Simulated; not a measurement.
A first try at a convergence test of the plane-wave cutoff of ZrTi, space group P4/mmm, using the program, Python API.

Script `zrti_ecut.py`:
```python
'''Convergence of ZrTi with the plane-wave cutoff.'''

import dft as az
import numpy as np
from tabulate import tabulate

FUNCTIONAL = 'lda'
MESH = (1, 1, 1)
SMEARING = 'Fermi-Dirac'
SMEARING_WIDTH = 0.1
MAX_ITERATIONS = 80


def main() -> None:
    vectors = np.array([
        [3.111935, 0.0, 0.0],
        [0.0, 3.111935, 0.0],
        [0.0, 0.0, 4.197765],
    ])
    zrti = (
        az.Lattice.of(vectors)
        .atom('Zr', (0.5, 0.5, 0.5))
        .atom('Ti', (0.0, 0.0, 0.0))
    )

    model = zrti.calculation()
    model = model.functional(FUNCTIONAL)
    model = model.kpoints(*MESH)
    model = model.occupations(SMEARING, width=SMEARING_WIDTH)
    model = model.scf(max_iterations=MAX_ITERATIONS)

    rows = []
    for value in [250, 300, 350, 400, 450]:
        summary = model.basis(value).run().report
        rows.append((value, summary['free_energy_ev'] / len(summary['lattice']['sites']), summary['n_iterations'], summary['n_pw']))

    print(tabulate(rows, headers=['cutoff (eV)', 'F/atom (eV)', 'iterations', 'plane waves'], floatfmt='.4f', tablefmt='simple'))

    # the last row is the reference
    for row in rows[:-1]:
        shift = 1000 * (row[1] - rows[-1][1])
        print(f'{row[0]}: {shift:+.2f} meV/atom' + ('  (within 1 meV)' if abs(shift) < 1 else ''))


if __name__ == '__main__':
    main()
```

```console
$ python zrti_ecut.py
DeckWarning: basis.ecutwfc = 250 eV is below the records' recommended 420 eV, and the density's cutoff is lower with it unless basis.ecutrho_ratio is high enough to keep the records' density cutoff: compare with a run at a higher cutoff
DeckWarning: basis.ecutwfc = 300 eV is below the records' recommended 420 eV, and the density's cutoff is lower with it unless basis.ecutrho_ratio is high enough to keep the records' density cutoff: compare with a run at a higher cutoff
DeckWarning: basis.ecutwfc = 350 eV is below the records' recommended 420 eV, and the density's cutoff is lower with it unless basis.ecutrho_ratio is high enough to keep the records' density cutoff: compare with a run at a higher cutoff
DeckWarning: basis.ecutwfc = 400 eV is below the records' recommended 420 eV, and the density's cutoff is lower with it unless basis.ecutrho_ratio is high enough to keep the records' density cutoff: compare with a run at a higher cutoff
  cutoff (eV)    F/atom (eV)    iterations    plane waves
-------------  -------------  ------------  -------------
          250     -3266.0008             7            363
          300     -3266.5655             7            503
          350     -3266.6118             7            617
          400     -3266.6164             7            733
          450     -3266.6169             7            887
250: +616.11 meV/atom
300: +51.44 meV/atom
350: +5.07 meV/atom
400: +0.49 meV/atom  (within 1 meV)
```
(Warnings from the package without file and line.)

The script ran to its end, but the result can't be trusted. Why?

The fault: a single k-point is too coarse for this small cell. The correction:

```diff
--- before
+++ after
@@ -7,3 +7,3 @@
 FUNCTIONAL = 'lda'
-MESH = (1, 1, 1)
+MESH = (8, 8, 6)
 SMEARING = 'Fermi-Dirac'
```

After the fix:

```console
$ python zrti_ecut.py
DeckWarning: basis.ecutwfc = 250 eV is below the records' recommended 420 eV, and the density's cutoff is lower with it unless basis.ecutrho_ratio is high enough to keep the records' density cutoff: compare with a run at a higher cutoff
DeckWarning: basis.ecutwfc = 300 eV is below the records' recommended 420 eV, and the density's cutoff is lower with it unless basis.ecutrho_ratio is high enough to keep the records' density cutoff: compare with a run at a higher cutoff
DeckWarning: basis.ecutwfc = 350 eV is below the records' recommended 420 eV, and the density's cutoff is lower with it unless basis.ecutrho_ratio is high enough to keep the records' density cutoff: compare with a run at a higher cutoff
DeckWarning: basis.ecutwfc = 400 eV is below the records' recommended 420 eV, and the density's cutoff is lower with it unless basis.ecutrho_ratio is high enough to keep the records' density cutoff: compare with a run at a higher cutoff
  cutoff (eV)    F/atom (eV)    iterations    plane waves
-------------  -------------  ------------  -------------
          250     -3263.1539             7            363
          300     -3263.7012             7            503
          350     -3263.7852             8            617
          400     -3263.7931             7            733
          450     -3263.7936             7            887
250: +639.73 meV/atom
300: +92.40 meV/atom
350: +8.44 meV/atom
400: +0.54 meV/atom  (within 1 meV)
```
(Warnings from the package without file and line.)

Reading the output:
- Spin is left out of this run.
- The mesh is modest for a metal, so energies can be off by several to tens of meV an atom and pressures by half a GPa or more; differences at equal mesh fare better.
- The structure comes from a database of computed cells and needn't be a stable or known phase.
- Shifts are counted from the last row, which is itself no proven limit.
- Timing: 8.8 s on 1 thread of Arm Neoverse V1, with other jobs on the host, peak memory 0.41 GiB.

(Lines on the test bed's own set-up are left out of the output.)
